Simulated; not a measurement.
**What internal relaxation does to the elastic constants of SiO2**

Theory: DFT LDA, scalar-relativistic, plane waves, PAW. Cutoff 420 eV, 6×6×6 k-points (Γ-centred), fixed occupations. No spin polarisation.

The cell, relaxed at this level:
```
Si O
1.0
     3.96199    2.28745    2.60652
    -3.96199    2.28745    2.60652
     0.00000   -4.57491    2.60652
Si O
3 6
Direct
  0.71536 0.28464 0.50000
  0.50000 0.71536 0.28464
  0.28464 0.50000 0.71536
  0.30902 0.69098 0.50000
  0.50000 0.30902 0.69098
  0.69098 0.50000 0.30902
  0.00000 0.33348 0.66652
  0.66652 0.00000 0.33348
  0.33348 0.66652 0.00000
```

Clamped-ion constants (GPa, Voigt order; atoms follow the strain homogeneously):
C11 = 305.3, C12 = 77.8, C13 = 72.2, C14 = 3.5, C22 = 305.3, C23 = 72.2, C24 = -3.5, C33 = 342.8, C44 = 95.8, C55 = 95.8, C56 = 3.5, C66 = 113.8 GPa; the others vanish.

Question: What are the constants once the atoms relax in each strained cell?

Answer:
```
 76.3  30.7  62.9  22.5   0.0   0.0
 30.7  76.3  62.9 -22.5   0.0   0.0
 62.9  62.9 235.1   0.0   0.0   0.0
 22.5 -22.5   0.0  41.0   0.0   0.0
  0.0   0.0   0.0   0.0  41.0  22.5
  0.0   0.0   0.0   0.0  22.5  22.8
```
The Voigt shear modulus goes from 109.8 to 36.4 GPa and the Voigt bulk modulus from 155.3 to 77.8 GPa. Relaxation subtracts ΛᵀK⁻¹Λ/V, with Λ the forces that a strain puts on the atoms and K the zone-centre force constants. At a stable cell this can only lower the diagonal constants, and it acts only for strains that share their symmetry with an optical mode; elsewhere, and where the coupling is weak, the constants hardly move.

This form isn't the usual stable structure of the compound.

Cost: 2 runs of about 16 core-minutes in all, on Arm Neoverse V1, Intel Xeon 6975P-C (Granite Rapids) (shared hosts).